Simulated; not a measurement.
The cell is COD entry 9009127, as deposited and not checked against the literature; nothing was relaxed.

Below is the log of a run of the program.

```
Cs: projections on atomic orbitals take those of the free atom 1s2 2s2 2p6 3s2 3p6 3d10 4s2 4p6 4d10 5s2 5p6 6s1, of charge +0.00 (hamiltonian.pseudopotentials.projection_atoms)
O: projections on atomic orbitals take those of the free atom 1s2 2s2 2p4, of charge +0.00 (hamiltonian.pseudopotentials.projection_atoms)
LAPW: plane waves up to 6.855 Å⁻¹, error target 1.0e-3 eV per atom; small_component_spin mean_spin; O in spheres of 1.345 Å, 6 of its electrons in bands, Dirac shells []; Cs in spheres of 1.517 Å, 27 of its electrons in bands, Dirac shells []
Engine: dft
Pseudopotentials: kind: all_electron
Pseudopotential: Cs, LAPW, valence charge 27, Koelling and Harmon's equation, gaussian nucleus
Pseudopotential: O, LAPW, valence charge 6, Koelling and Harmon's equation, gaussian nucleus
Functional definition: PBE
  parameter kappa = 0.804
  parameter beta = 0.06672455060314922
  exchange = pbe_x(kappa = kappa, mu = beta*pi^2/3)
  correlation = pbe_c(beta = beta)
Crystal: 3 atoms, lattice volume = 99.297 Å³
Basis set: ecut = 179.03732292532985 eV, 547 PW (Γ), FFT grids on a1−a3, a2−a3, a3, exchange–correlation at level 2
Bands: 36, of which v1, the nominal top of the filled ones, is band 30 counted from 1 (29 counted from 0)
Symmetry: 12 space group operations
Space group: R-3m (ITA 166), of the structure as read, at distance tolerance 4.6e-5 Å
k-points: 65 of 512
Non-local potential: Cs, projectors of the file, none
Non-local potential: O, projectors of the file, none
Initial density: superposition of atomic densities (chi_scale 0.1, normalization cell, long waves kept (reshape's long-wave potential 0.09 eV rms))
Initial wavefunctions: plane waves of lowest kinetic energy (no species holds an atomic orbital)
Functional: x = pbe(κ = 0.804, μ = 0.2195149727645171), c = pbe(β = 0.06672455060314922)
iter 1 solved again at ethr=1.40e-2 eV; its pass at ethr=1.00e-1 eV (dr2=8.41e0 eV) is discarded
SCF iter   1: F=—  HF=-425825.712033 eV  |F-HF|=—  |Δ(HF+E_count)|=         —  Δρ=5.01e-2  dr2=8.41e0  ethr=1.40e-2  ⟨swp⟩=2.0  Hψ=15521  notcnv=0
preconditioner: auto → Resta (q_TF=auto, 2.509 Å⁻¹)  ε∞=2.5  [insulator: Δε(μ)=6.310 eV  Ē_g=15.007 eV  σ=0.030 eV  W_gap=1.00  n_scr=28 (ndim 8)  ℏωp=18.3 eV  f_vac=0.080  D(μ)=0.00/eV (n_scr^D=0)  ε∞_Penn≈2.5]
SCF iter   2: F=—  HF=-425822.442856 eV  |F-HF|=—  |Δ(HF+E_count)|=    3.27e0  Δρ=2.74e-2  dr2=1.76e0  ethr=1.40e-2  ⟨swp⟩=3.0  Hψ=8101  notcnv=0
preconditioner: auto → LDOS  [metal: Δε(μ)=0.041 eV  Ē_g=10.423 eV  σ=0.030 eV  W_gap=0.31  n_scr=28 (ndim 8)  ℏωp=16.7 eV  f_vac=0.174  D(μ)=0.55/eV (n_scr^D=2)  β→1.0]
SCF iter   3: F=—  HF=-425820.195248 eV  |F-HF|=—  |Δ(HF+E_count)|=    2.25e0  Δρ=1.82e-2  dr2=1.04e0  ethr=2.94e-3  ⟨swp⟩=3.0  Hψ=8437  notcnv=0
SCF iter   4: F=—  HF=-425820.353128 eV  |F-HF|=—  |Δ(HF+E_count)|=         —  Δρ=1.88e-2  dr2=9.11e-1  ethr=1.74e-3  ⟨swp⟩=3.0  Hψ=8125  notcnv=0
the basis was enlarged: its passes take 577.3 KiB over the memory plan, 1 of 1 planned eigensolver slots
SCF iter   5: F=—  HF=-425819.990410 eV  |F-HF|=—  |Δ(HF+E_count)|=   3.63e-1  Δρ=8.79e-3  dr2=2.49e-1  ethr=1.52e-3  ⟨swp⟩=2.0  Hψ=7542  notcnv=0
iter 6 solved again at ethr=2.69e-5 eV; its pass at ethr=4.14e-4 eV (dr2=1.61e-2 eV) is discarded
SCF iter   6: F=—  HF=-425819.905932 eV  |F-HF|=—  |Δ(HF+E_count)|=   8.45e-2  Δρ=1.93e-3  dr2=1.61e-2  ethr=2.69e-5  ⟨swp⟩=2.0  Hψ=13374  notcnv=0
SCF iter   7: F=—  HF=-425819.901946 eV  |F-HF|=—  |Δ(HF+E_count)|=   3.99e-3  Δρ=9.49e-4  dr2=2.95e-3  ethr=2.69e-5  ⟨swp⟩=2.0  Hψ=7766  notcnv=0
SCF iter   8: F=—  HF=-425819.900911 eV  |F-HF|=—  |Δ(HF+E_count)|=   1.03e-3  Δρ=1.07e-4  dr2=4.01e-5  ethr=4.92e-6  ⟨swp⟩=2.3  Hψ=7903  notcnv=0
SCF iter   9: F=-425819.900917 eV  HF=-425819.900917 eV  |F-HF|=1.65e-8  |Δ(HF+E_count)|=   5.70e-6  Δρ=4.71e-6  dr2=5.42e-8  ethr=6.68e-8  ⟨swp⟩=3.0  Hψ=7843  notcnv=0
SCF 1 converged in 9 iterations: F = -425819.900917 eV  dr2 = 5.42e-8
NSCF: frozen V_eff on 113 k-points
SCF converged after 9 iterations
Free energy (F): -425819.900917 eV
Harris-Foulkes:  -425819.900917 eV  (|F-HF|=1.65e-8)
Internal energy: -425819.900917 eV  (E = F + TS)
E sigma→0 (E₀):  -425819.900917 eV
Fermi energy:    9.433196 eV
--- Per-component energies (eV) ---
  E_band       = -3786.752352
  E_kinetic    = 452547.965681
  E_xc         = -10717.196883
  E_electrostatic = -867650.669715  (all electrons and nuclei)
  E_smearing   = -0.000000  (= −TS)
  E_closure    = 0.000000  (closes the sum)
  E_atoms      = -425810.329833  (free atoms, spherical and without spin; not in F)
  Σ components = -425819.900917   (vs F -425819.900917, Δ=0.00e0)
  Basis errors (estimates in eV, not in F): energy 4.6e-4 per atom: plane waves 4.3e-4 (2.4e-4 summed), levels above the bands 1.4e-76, relativity 1.2e-8, radial functions 3.9e-5, core shells 2.5e-9; eigenvalues (radial functions only) 1.8e-5; not estimated: angular momenta, meshes, grids; target (lapw.basis_error) 1.0e-3; muffin-tin radii O 1.345 Å, Cs 1.517 Å
--- Forces (eV/Å), atoms counted from 1 ---
  atom   1  Cs     0.00000000     0.00000000    -0.02254533
  atom   2  Cs     0.00000000    -0.00000000     0.02254533
  atom   3  O      0.00000000     0.00000000    -0.00000000
  max |Σ_I F_I| component: 3.29e-31 eV/Å
--- Stress (GPa, compression-positive) ---
        0.752101       0.000000      -0.000000
        0.000000       0.752101      -0.000000
       -0.000000      -0.000000       1.390329
  P = ⅓ Tr σ = 0.9648 GPa (9.648 kbar)
--- Band table (eV; the first three rows and the last of 65) ---
  k-point 0: bands = ["-205.9309", "-205.9309", "-146.4788", "-146.4788", "-146.4638", "-146.4638", "-146.4638", "-146.4638", "-60.0039", "-60.0038", "-59.9968", "-59.9968", "-59.9966", "-59.9966", "-59.9836", "-59.9836", "-59.9836", "-59.9836", "-12.8542", "-12.4991", "-5.8615", "-0.1983", "0.8153", "0.8153", "1.0683", "1.0683", "1.2183", "7.8881", "8.1969", "8.1969", "9.9632", "12.4224", "13.5341", "13.5341", "14.6773", "14.7553"]
  k-point 1: bands = ["-205.9309", "-205.9309", "-146.4788", "-146.4788", "-146.4638", "-146.4638", "-146.4638", "-146.4638", "-60.0039", "-60.0038", "-59.9968", "-59.9968", "-59.9966", "-59.9966", "-59.9836", "-59.9836", "-59.9836", "-59.9836", "-12.8234", "-12.4956", "-5.8808", "-0.1922", "0.6475", "0.7741", "0.9941", "1.0313", "1.1707", "8.0223", "8.1664", "8.2601", "10.4047", "12.4575", "13.2498", "13.6688", "14.0959", "15.0095"]
  k-point 2: bands = ["-205.9309", "-205.9309", "-146.4788", "-146.4788", "-146.4638", "-146.4638", "-146.4638", "-146.4638", "-60.0039", "-60.0038", "-59.9968", "-59.9968", "-59.9966", "-59.9966", "-59.9836", "-59.9836", "-59.9836", "-59.9835", "-12.7427", "-12.4920", "-5.9326", "-0.1357", "0.3264", "0.6792", "0.7628", "0.9430", "1.0159", "8.1294", "8.3998", "8.4520", "11.0745", "12.5898", "12.8925", "13.4774", "14.0321", "15.2394"]
  k-point 64: bands = ["-205.9309", "-205.9309", "-146.4788", "-146.4788", "-146.4638", "-146.4638", "-146.4638", "-146.4638", "-60.0039", "-60.0039", "-59.9968", "-59.9968", "-59.9966", "-59.9966", "-59.9836", "-59.9836", "-59.9836", "-59.9836", "-12.7565", "-12.6071", "-5.8465", "0.3754", "0.5229", "0.9143", "0.9143", "0.9612", "0.9612", "7.8629", "8.2216", "8.2216", "11.3605", "11.9222", "13.3003", "14.0287", "14.0287", "14.8472"]
--- Löwdin populations: 3 sites ---
  site symbol       q [e]
     0     Cs     54.1628
     1     Cs     54.1628
     2      O      9.2845
  spilling = 0.003303 (of n_electrons = 118.000000)
```

The cell and starting positions:

```
CELL_PARAMETERS angstrom
2.12800 1.22860 6.33000
-2.12800 1.22860 6.33000
0.00000 -2.45720 6.33000
ATOMIC_POSITIONS crystal
Cs 0.25600 0.25600 0.25600
Cs 0.74400 0.74400 0.74400
O 0.00000 0.00000 0.00000
```

Parts of the input that the log doesn't repeat:

```yaml
  band_path:
    path:
      - [0.0, 0.0, 0.0]
      - [0.5, 0.5, 0.5]
      - [0.8082189251, 0.1917810749, 0.5]
      - [0.5, -0.1917810749, 0.1917810749]
      - [0.5, 0.0, 0.0]
      - [0.0, 0.0, 0.0]
      - [0.3458905375, -0.3458905375, 0.0]
      - [0.6541094625, 0.0, 0.3458905375]
      - [0.5, 0.0, 0.5]
    npoints: 14
output:
  forces: true
  stress: true
  eigenvalues: true
  populations: true
  dos: { projected: true, de: 0.2, e_range: [-14, 8] }
```

Question: Write the input that produced this log.

Answer: 
```yaml
crystal:
  lattice:
    - [2.1279991083, 1.228600858, 6.33]
    - [-2.1279991083, 1.228600858, 6.33]
    - [0.0, -2.457201716, 6.33]
  atoms:
    - { symbol: Cs, position: [0.256, 0.256, 0.256] }
    - { symbol: Cs, position: [0.744, 0.744, 0.744] }
    - { symbol: O, position: [0.0, 0.0, 0.0] }
kpoints:
  mp_grid: { grid: [8, 8, 8] }
  band_path:
    path:
      - [0.0, 0.0, 0.0]
      - [0.5, 0.5, 0.5]
      - [0.8082189251, 0.1917810749, 0.5]
      - [0.5, -0.1917810749, 0.1917810749]
      - [0.5, 0.0, 0.0]
      - [0.0, 0.0, 0.0]
      - [0.3458905375, -0.3458905375, 0.0]
      - [0.6541094625, 0.0, 0.3458905375]
      - [0.5, 0.0, 0.5]
    npoints: 14
scf:
  occupations: { method: fermi_dirac, width: 0.03 }
hamiltonian:
  xc: pbe
  pseudopotentials: { kind: all_electron, lapw: { basis_error: 0.001 } }
output:
  forces: true
  stress: true
  eigenvalues: true
  populations: true
  dos: { projected: true, de: 0.2, e_range: [-14, 8] }
```
This is the input that was run; digits and keys that the log doesn't show could differ in an equivalent one.

Run time: the run behind this (3 atoms in its input) needed 71 s of wall time on one thread (processor not recorded). Command: `dft run input.yaml --threads 1 --pin off --max-ram 3072MiB --backend cpu --events-out ev --progress --plain --runs-dir out`. The program was a development build.
